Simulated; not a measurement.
MnAs: the effect of fixed moment

Crystal: MnAs.

```
As Mn
1.0
     3.71000    0.00000    0.00000
    -1.85500    3.21295    0.00000
     0.00000    0.00000    5.69100
As Mn
2 2
Cartesian
  1.8550 1.0710 4.2683
  0.0000 2.1420 1.4227
  0.0000 0.0000 2.8455
  0.0000 0.0000 0.0000
```

Alike in all runs:

| Item | Value |
| --- | --- |
| Program | unnamed code |
| Task | single point |
| Functional | PBEsol |
| Potentials or basis | built-in PAW |
| Cutoff | 420 eV (not typed: the program's choice for these potentials) |
| k mesh | 7 × 7 × 4 |
| Occupations | fermi-dirac, width 0.05 eV |

One run gave: energy over the lowest run 381.5 meV/atom; pressure -24.3 GPa. Which fixed moment did it use?
A. 2
B. 12
C. 16
D. 0
E. 8

D.

| fixed moment | spin | starting moments | energy over the lowest run (meV/atom) | pressure (GPa) |
| --- | --- | --- | --- | --- |
| 0 | collinear spin, program default start | - | 381.5 | -24.3 |
| 2 | collinear spin, ferromagnetic start | [0.0, 0.0, 1.0, 1.0] μB | 288.0 | -22.7 |
| 4 | collinear spin, ferromagnetic start | [0.0, 0.0, 2.0, 2.0] μB | 115.2 | -18.4 |
| 6 | collinear spin, ferromagnetic start | [0.0, 0.0, 3.0, 3.0] μB | 0.0 | -10.0 |
| 8 | collinear spin, ferromagnetic start | [0.0, 0.0, 4.0, 4.0] μB | 141.2 | 1.4 |
| 10 | collinear spin, ferromagnetic start | [0.0, 0.0, 5.0, 5.0] μB | 780.6 | 14.0 |
| 12 | collinear spin, ferromagnetic start | [0.0, 0.0, 6.0, 6.0] μB | 1667.9 | 28.2 |
| 16 | collinear spin, ferromagnetic start | [0.0, 0.0, 8.0, 8.0] μB | 4968.7 | 61.4 |

Caveats: the total moment is fixed, so each spin has its own Fermi level; the PAW data sets come from PBE, with cores solved anew for the run's functional, which leaves a small shift of forces and pressure; the thresholds are loose for stress; the pressure on the cell as given is tens of GPa (some runs).

Runs at the PBE level aren't shown here.

Cost: 8 timed runs behind this (PBEsol single point; inputs of 4 atoms) took 4.2 to 8.8 s of wall time each (median 6.5 s), on 2 threads of Arm Neoverse V1. Launch command: `dft run input.yaml --threads 2 --pin off --max-ram 5632MiB --backend cpu --events-out ev --progress --plain --runs-dir out`. The hosts were shared with other jobs. The program was a development build.
